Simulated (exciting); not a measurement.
# MoP (P-6m2) in exciting: equation of state, part 2 of 2

exciting sodium.

## 5. Equation of state, PBE, 14.35 Å³/atom

File input.xml:

```xml
<input>
  <title>MoP</title>
  <structure speciespath="./" tshift="false">
    <crystal scale="1">
      <basevect>6.090587299669 0.000000000000 0.000000000000</basevect>
      <basevect>-3.045293649834 5.274603325485 0.000000000000</basevect>
      <basevect>0.000000000000 0.000000000000 6.030116063681</basevect>
    </crystal>
    <species speciesfile="Mo.xml" rmt="2.3">
      <atom coord="0.000000000000 0.000000000000 0.000000000000"/>
    </species>
    <species speciesfile="P.xml" rmt="2">
      <atom coord="0.333333333300 0.666666666700 0.500000000000"/>
    </species>
  </structure>
  <groundstate do="fromscratch" ngridk="10 10 8" rgkmax="7.8" gmaxvr="14" lmaxapw="10" lmaxmat="10" lmaxvr="8" xctype="GGA_PBE" stype="Fermi Dirac" swidth="0.00183747" nempty="14" ValenceRelativity="iora*" epsengy="1e-05" epspot="1e-05" maxscl="60" outputlevel="normal"/>
</input>
```

Potentials or basis: all-electron LAPW+lo, shipped species files, valence relativity iora*.

Launch:

```bash
> OMP_NUM_THREADS=1 exciting_smp
```

INFO.OUT:

```text
================================================================================
EXCITING SODIUM started
[... 10 lines left out ...]

 Lattice vectors (cartesian) :
      6.0905872997      0.0000000000      0.0000000000
     -3.0452936498      5.2746033255      0.0000000000
      0.0000000000      0.0000000000      6.0301160637

 Reciprocal lattice vectors (cartesian) :
      1.0316222390      0.5956073774     -0.0000000000
      0.0000000000      1.1912147548      0.0000000000
      0.0000000000     -0.0000000000      1.0419675576

 Unit cell volume                           :     193.7200837066
 Brillouin zone volume                      :       1.2804568772

 Species :    1 (Mo)
     parameters loaded from                 :    Mo.xml
     name                                   :    molybdenum
     nuclear charge                         :     -42.00000000
     electronic charge                      :      42.00000000
     atomic mass                            :  174887.92120000
     muffin-tin radius                      :       2.30000000
     # of radial points in muffin-tin       :     400

     atomic positions (lattice) :
       1 :   0.00000000  0.00000000  0.00000000

 Species :    2 (P)
     parameters loaded from                 :    P.xml
     name                                   :    phosphorus
     nuclear charge                         :     -15.00000000
     electronic charge                      :      15.00000000
     atomic mass                            :   56461.71408000
     muffin-tin radius                      :       2.00000000
     # of radial points in muffin-tin       :     300

     atomic positions (lattice) :
       1 :   0.33333333  0.66666667  0.50000000

 Total number of atoms per unit cell        :       2

 Spin treatment                             :    spin-unpolarised

 Number of Bravais lattice symmetries       :      24
 Number of crystal symmetries               :      12

 k-point grid                               :      10   10    8
 Total number of k-points                   :     110
 k-point set is reduced with crystal symmetries

 R^MT_min * |G+k|_max (rgkmax)              :       7.80000000
 Species with R^MT_min                      :       2 (P)
 Maximum |G+k| for APW functions            :       3.90000000
 Maximum |G| for potential and density      :      14.00000000

 G-vector grid sizes                        :      30    30    27
 Total number of G-vectors                  :    8961

 Maximum angular momentum used for
     APW functions                          :      10
     computing H and O matrix elements      :      10
     potential and density                  :       8
     inner part of muffin-tin               :       2

 Total nuclear charge                       :     -57.00000000
 Total electronic charge                    :      57.00000000
 Total core charge                          :      38.00000000
 Total valence charge                       :      19.00000000

 Number of empty states                     :      14
 Total number of valence states             :      24

 Maximum Hamiltonian size                   :     222
 Maximum number of plane-waves              :     205
 Total number of local-orbitals             :      17

 Exchange-correlation type                  :      20
[... 23 lines left out ...]
+ SCF iteration number :    1                                                  +
++++++++++++++++++++++++++++++++++++++++++++++++++++++++++++++++++++++++++++++++
 Total energy                               :     -4380.71994643
 _______________________________________________________________
 Fermi energy                               :         0.49607590
 Kinetic energy                             :      4549.51168015
 Coulomb energy                             :     -8783.24996929
 Exchange energy                            :      -144.15891003
 Correlation energy                         :        -2.82274726

 DOS at Fermi energy (states/Ha/cell)       :        17.49368973

 Electron charges :
     core                                   :        38.00000000
     core leakage                           :         0.00102533
     valence                                :        19.00000000
     interstitial                           :         4.59863708
     charge in muffin-tin spheres :
                  atom     1    Mo          :        39.16967215
                  atom     2     P          :        13.23169077
     total charge in muffin-tins            :        52.40136292
     total charge                           :        57.00000000
[... 350 lines left out ...]
 Electron charges :
     core                                   :        38.00000000
     core leakage                           :         0.00102198
     valence                                :        19.00000000
     interstitial                           :         4.39872657
     charge in muffin-tin spheres :
                  atom     1    Mo          :        39.69892973
                  atom     2     P          :        12.90234369
     total charge in muffin-tins            :        52.60127343
     total charge                           :        57.00000000

 RMS change in effective potential (target) :  0.216042E-08  ( 0.100000E-04)
 Absolute change in total energy   (target) :  0.149142E-05  ( 0.100000E-04)
 Charge distance                   (target) :  0.126425E-08  ( 0.100000E-04)

++++++++++++++++++++++++++++++++++++++++++++++++++++++++++++++++++++++++++++++++
| Convergency criteria checked for the last 2 iterations                       +
| Convergence targets achieved. Performing final SCF iteration                 +
++++++++++++++++++++++++++++++++++++++++++++++++++++++++++++++++++++++++++++++++
 Total energy                               :     -4391.73995524
 _______________________________________________________________
 Fermi energy                               :         0.46438565
 Kinetic energy                             :      4541.72867208
 Coulomb energy                             :     -8786.24549601
 Exchange energy                            :      -144.39722483
 Correlation energy                         :        -2.82590648

 DOS at Fermi energy (states/Ha/cell)       :        13.11702394

 Electron charges :
     core                                   :        38.00000000
     core leakage                           :         0.00102198
     valence                                :        19.00000000
     interstitial                           :         4.39872658
     charge in muffin-tin spheres :
                  atom     1    Mo          :        39.69892972
                  atom     2     P          :        12.90234370
     total charge in muffin-tins            :        52.60127342
     total charge                           :        57.00000000

++++++++++++++++++++++++++++++++++++++++++++++++++++++++++++++++++++++++++++++++
[... 9 lines left out ...]
| EXCITING SODIUM stopped                                                      =
================================================================================
```

What came out:

* Free energy: -119505.3364 eV
* Band gap on the k mesh: none (metal or under the smearing width)
* All electrons inside the program's atomic spheres: Mo 39.70; P 12.90 (radii Mo 2.3, P 2.0 bohr)

Caveat: the log's total energy holds no entropy term; the free energy is that total less TS from the occupations.

## 6. Equation of state, PBE, 14.64 Å³/atom (volume scaled by 1.02)

input.xml: that of step 5 with these lines changed.

```diff
@@ -4,5 +4,5 @@
     <crystal scale="1">
-      <basevect>6.090587299669 0.000000000000 0.000000000000</basevect>
-      <basevect>-3.045293649834 5.274603325485 0.000000000000</basevect>
-      <basevect>0.000000000000 0.000000000000 6.030116063681</basevect>
+      <basevect>6.130923490382 0.000000000000 0.000000000000</basevect>
+      <basevect>-3.065461745285 5.309535491344 0.000000000000</basevect>
+      <basevect>0.000000000000 0.000000000000 6.070051770972</basevect>
     </crystal>
```

Potentials or basis: all-electron LAPW+lo, shipped species files, valence relativity iora*.

Launch:

```bash
> OMP_NUM_THREADS=1 exciting_smp
```

Results (log left out):

```
Free energy                                       : -119505.3381 eV
Band gap on the k mesh                            : none (metal or under the smearing width)
All electrons inside the program's atomic spheres : Mo 39.67; P 12.88 (radii Mo 2.3, P 2.0 bohr)
```

Caveat: the log's total energy holds no entropy term; the free energy is that total less TS from the occupations.

## 7. Equation of state, PBE, 14.93 Å³/atom (volume scaled by 1.04)

input.xml: that of step 6 with these lines changed.

```diff
@@ -4,5 +4,5 @@
     <crystal scale="1">
-      <basevect>6.130923490382 0.000000000000 0.000000000000</basevect>
-      <basevect>-3.065461745285 5.309535491344 0.000000000000</basevect>
-      <basevect>0.000000000000 0.000000000000 6.070051770972</basevect>
+      <basevect>6.170735797424 0.000000000000 0.000000000000</basevect>
+      <basevect>-3.085367898806 5.344013960606 0.000000000000</basevect>
+      <basevect>0.000000000000 0.000000000000 6.109468796064</basevect>
     </crystal>
```

Launch:

```bash
> OMP_NUM_THREADS=1 exciting_smp
```

Results (log left out):

```yaml
Free_energy: -119505.3245 eV
Band_gap_on_the_k_mesh: none (metal or under the smearing width)
All_electrons_inside_the_program's_atomic_spheres: Mo 39.64; P 12.86 (radii Mo 2.3, P 2.0 bohr)
```

Caveat: the log's total energy holds no entropy term; the free energy is that total less TS from the occupations.

## 8. Equation of state, PBE, 15.21 Å³/atom (volume scaled by 1.06)

input.xml: that of step 7 with these lines changed.

```diff
@@ -4,5 +4,5 @@
     <crystal scale="1">
-      <basevect>6.170735797424 0.000000000000 0.000000000000</basevect>
-      <basevect>-3.085367898806 5.344013960606 0.000000000000</basevect>
-      <basevect>0.000000000000 0.000000000000 6.109468796064</basevect>
+      <basevect>6.210040906887 0.000000000000 0.000000000000</basevect>
+      <basevect>-3.105020453349 5.378053183816 0.000000000000</basevect>
+      <basevect>0.000000000000 0.000000000000 6.148383659130</basevect>
     </crystal>
```

Launch:

```bash
> OMP_NUM_THREADS=1 exciting_smp
```

Results (log left out):

- Free energy: -119505.2974 eV
- Band gap on the k mesh: none (metal or under the smearing width)
- All electrons inside the program's atomic spheres: Mo 39.61; P 12.84 (radii Mo 2.3, P 2.0 bohr)

Caveat: the log's total energy holds no entropy term; the free energy is that total less TS from the occupations.

## 9. Equation of state, PBE

Potentials or basis: all-electron LAPW+lo, shipped species files, valence relativity iora*.

No new run: the results of the series are fitted here.

Results:

```yaml
Equilibrium_volume: 14.52 Å³/atom
Bulk_modulus_at_fixed_shape_and_positions: 223 GPa
Pressure_derivative_of_the_bulk_modulus: 4.4
```

Energy against volume, from the lowest point:
```
volume (Å³/atom)  energy (meV/atom)
          13.492              57.87
          13.779              28.77
          14.066              10.04
          14.353               0.83
          14.640               0.00
          14.927               6.81
          15.214              20.36
```

Caveat: the cell was scaled at fixed shape and fractional positions, which overstates the stiffness of a crystal with free parameters, most of all of layers and chains.
